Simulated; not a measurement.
TiRh:

```
Rh Ti
1.0
     3.11520    0.00000    0.00000
     0.00000    3.11520    0.00000
     0.00000    0.00000    3.11520
Rh Ti
1 1
Direct
  0.00000 0.00000 0.00000
  0.50000 0.50000 0.50000
```

The cell comes from a database or a generator and needn't be the stable form of this composition.

Base run:

- Program: an electronic-structure code
- Functional: PBEsol
- Potentials or basis: all-electron PAW datasets made for the crystal
- Cutoff: 280 eV (chosen from the basis error)
- k mesh: 9 × 9 × 9
- Occupations: fermi-dirac, width 0.05 eV
- Spin: no spin polarisation

Its results: pressure -8.0 GPa.

Q: The run is repeated on the same cell with these changes: potentials or basis from all-electron PAW datasets made for the crystal to all-electron LAPW, non-relativistic; cutoff from 280 eV (chosen from the basis error) to 264 eV (chosen from the basis error). What comes out?

A: Pressure -3.8 GPa.

Caveats: relativity is left out, which matters for the heavier elements (some runs).

The runs don't all hold the same shells in valence.

Time and hardware: of two timed runs behind this (PBEsol band structure; inputs of 2 atoms), the shorter needed 26 s of wall time and the longer 30 s, on one thread of Intel Xeon at 2.5 GHz (Skylake/Cascade Lake). The hosts were shared, and the program was a development build.
